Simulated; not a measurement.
Input and command of a calculation (plane waves; scalar-relativistic PAW potentials unless the input names others):

```yaml
crystal:
  lattice:
    - [3.4783337765, 0.0, 0.0]
    - [0.0, 3.4783337765, 0.0]
    - [0.0, 0.0, 3.4783337765]
  atoms:
    - { symbol: Sc, position: [0.5, 0.5, 0.5] }
    - { symbol: Cd, position: [0.0, 0.0, 0.0] }
basis:
  ecutwfc: 420
kpoints:
  mp_grid: { grid: [12, 12, 12] }
hamiltonian:
  xc: lda
  hubbard: { sites: [{ species: Sc, l: f, u_eff: 4.0 }] }
scf:
  occupations: { method: gaussian, width: 0.1 }
  max_iter: 80
output:
  forces: true
  eigenvalues: true
  stress: true
```

```bash
dft run input.yaml --threads 1 --pin off --max-ram 1331MiB --backend cpu --events-out ev --progress --plain --runs-dir out
```

Problem. What is wrong with this input?

Solution. The program refuses it, because of a U on a shell that isn't there (hamiltonian.hubbard: not typed → {"sites": [{"species": "Sc", "l": "f", "u_eff": 4.0}]}). Without that key it is accepted.

Abridged log:
```
Error: inconsistent input (hamiltonian.hubbard.sites[].l, hamiltonian.hubbard.sites[].shell): the file of Sc doesn't list 4f, and it can't be added: PBE doesn't bind the shell 4f of the free atom, whose level lies at +1.03 eV. Type an atom or ion with it (hamiltonian.pseudopotentials.projection_atoms), take another file or name another shell
```